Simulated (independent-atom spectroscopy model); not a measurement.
# Sr₂YbReO₆: photoelectron survey

Material: Sr₂YbReO₆, density 7.722 g/cm³ (from a cell in the Crystallography Open Database). Peak areas are calculated for a homogeneous solid (computed cross sections, dipole angular factors, TPP-2M paths, tabulated binding energies of the elements, no chemical shifts). The TPP-2M gap parameter is set to 0, which shortens the paths if the solid is an insulator. At this photon energy non-dipole terms are ignored and TPP-2M is extrapolated. Listed are full shells bound by more than 14 eV, with kinetic energy above 150 eV and area above 1 % of the strongest (a doublet is listed only if both partners pass the cuts on binding and kinetic energy, and then whole if its stronger partner passes 1 %); Auger lines and the 2s levels of N, O and F are left out, and shallow levels are bands in real solids.

Conditions: photon energy 5414.7 eV, 54.7° between source and analyser.

| binding energy (eV) | assignment | relative intensity |
| --- | --- | --- |
| 20.1 | Sr 4p3/2 | 2.3 |
| 21.6 | Sr 4p1/2 | 1.2 |
| 24.1 | Yb 5p3/2 | 2.7 |
| 30.3 | Yb 5p1/2 | 1.6 |
| 34.6 | Re 5p3/2 | 4.2 |
| 38.9 | Sr 4s | 2.5 |
| 40.5 | Re 4f7/2 | 3.1 |
| 42.9 | Re 4f5/2 | 2.5 |
| 45.6 | Re 5p1/2 | 2.4 |
| 52.0 | Yb 5s | 1.7 |
| 83.0 | Re 5s | 2.4 |
| 134.2 | Sr 3d5/2 | 3.2 |
| 136.0 | Sr 3d3/2 | 2.3 |
| 182.4 | Yb 4d5/2 | 16.0 |
| 191.2 | Yb 4d3/2 | 11.8 |
| 260.5 | Re 4d5/2 | 23.1 |
| 270.0 | Sr 3p3/2 | 18.7 |
| 273.9 | Re 4d3/2 | 17.1 |
| 280.3 | Sr 3p1/2 | 10.2 |
| 339.7 | Yb 4p3/2 | 20.8 |
| 358.7 | Sr 3s | 16.3 |
| 388.7 | Yb 4p1/2 | 11.5 |
| 446.8 | Re 4p3/2 | 25.8 |
| 480.5 | Yb 4s | 9.9 |
| 518.7 | Re 4p1/2 | 13.9 |
| 532.0 | O 1s | 20.6 |
| 625.4 | Re 4s | 11.4 |
| 1528.0 | Yb 3d5/2 | 72.1 |
| 1576.0 | Yb 3d3/2 | 52.3 |
| 1883.0 | Re 3d5/2 | 95.4 |
| 1940.0 | Sr 2p3/2 | 100.0 |
| 1949.0 | Re 3d3/2 | 69.2 |
| 1950.0 | Yb 3p3/2 | 69.8 |
| 2007.0 | Sr 2p1/2 | 54.1 |
| 2173.0 | Yb 3p1/2 | 35.2 |
| 2216.0 | Sr 2s | 64.1 |
| 2367.0 | Re 3p3/2 | 75.9 |
| 2398.0 | Yb 3s | 24.9 |
| 2682.0 | Re 3p1/2 | 35.8 |
| 2932.0 | Re 3s | 23.6 |

Problem. How do the shares of the listed intensity compare with the atomic fractions?

Solution. Re: 39.3 % of the intensity, 10.0 % of the atoms; Yb: 32.0 % of the intensity, 10.0 % of the atoms; Sr: 26.6 % of the intensity, 20.0 % of the atoms; O: 2.0 % of the intensity, 60.0 % of the atoms. Subshell cross sections and mean free paths differ from peak to peak.
